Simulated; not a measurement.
Space group Pm-3m (No. 221). a = 3.656 Å, b = 3.656 Å, c = 3.656 Å, α = 90.00°, β = 90.00°, γ = 90.00°
```json
{"atom": "Ni", "site": "3c", "symmetry": "4/mm.m", "x": "0.5000", "y": "0.0000", "z": "0.5000"}
{"atom": "Pt", "site": "1a", "symmetry": "m-3m", "x": "0.0000", "y": "0.0000", "z": "0.0000"}
```

Equation of state of this Ni$_{3}$Pt structure (not necessarily the ground state), with shape and atoms relaxed at each volume where symmetry leaves them free. It has no gap at any of these volumes. Theory: DFT PBE, scalar-relativistic, plane waves, PAW.

Settings: cutoff 420 eV, Γ-centred mesh 12×12×12 on the computed 4-atom cell, Gaussian smearing of 0.10 eV; collinear spin.

```
V (Å³/atom) E − E(largest V) (meV/atom) P (GPa)
     10.752                        77.66    35.63
     11.119                        10.00    24.15
     11.485                       -33.84    14.65
     11.852                       -57.95     6.70
     12.219                       -65.40    -0.02
     12.585                       -58.70    -5.68
     12.952                       -40.06   -10.42
     13.440                         0.00   -15.54
```

**Question.** Fit a third-order Birch–Murnaghan equation to E(V).

**Answer.** V0 = 12.22 Å³/atom, B0 = 205 GPa, B0' = 4.7.

Spin-orbit coupling is left out, which matters for the bands of heavy elements.

Wall times with 4 atoms in the input, where recorded: PBE single point (7 runs), 36 to 64 s each on one thread (processor not recorded); PBE cell relaxation, 54 s on 2 threads of AMD EPYC 7B13 (Zen 3). This isn't a like-for-like benchmark. Some hosts were shared with other jobs. The program was a development build.
